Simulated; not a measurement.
## BaAl2Te4 — coordination and ²⁷Al quadrupole coupling

Cell: a structure deposited in the COD, its atoms then relaxed with PBE in this cell.

Space group P4/nbm:1 (No. 125); a = 8.5160, c = 6.7130 Å.

```csv
site,Wyckoff,site symmetry,x,y,z
Ba,2a,422,0.0000,0.0000,0.0000
Al3,2c,-42m,0.5000,0.0000,0.0000
Al5,2d,-42m,0.5000,0.0000,0.5000
Te,8m,..m,0.6700,0.8300,0.7485
```

One atom of each set is listed.

Level of theory: DFT, PBE, plane waves and PAW, scalar-relativistic, 420 eV cutoff, Γ-centred 4×4×4 k-points, Fermi–Dirac smearing 0.02 eV.

Q(²⁷Al) = 146.6 mb.

Question: Rank these Al sites by |C_Q|, smallest first.
A. Al3: 4 Te at 2.65 Å
B. Al5: 4 Te at 2.64 Å

Answer: B (0.785 MHz, η = 0.00), A (0.910 MHz, η = 0.00).

An axis of threefold or higher order runs through Al5 and Al3, so V_zz lies along it and η is zero. Like point charges on the first shell alone (each adding as 1/d³) would give the same order.

Without spin–orbit coupling the gradients at and beside Te can be off by some per cent, at some sites by more.

The run behind this (14 atoms in its input) took 3.6 min of wall time on one thread of Arm Neoverse V1, with a peak memory of 1.1 GiB. The host was shared, so the time is rough. The program was a development build.
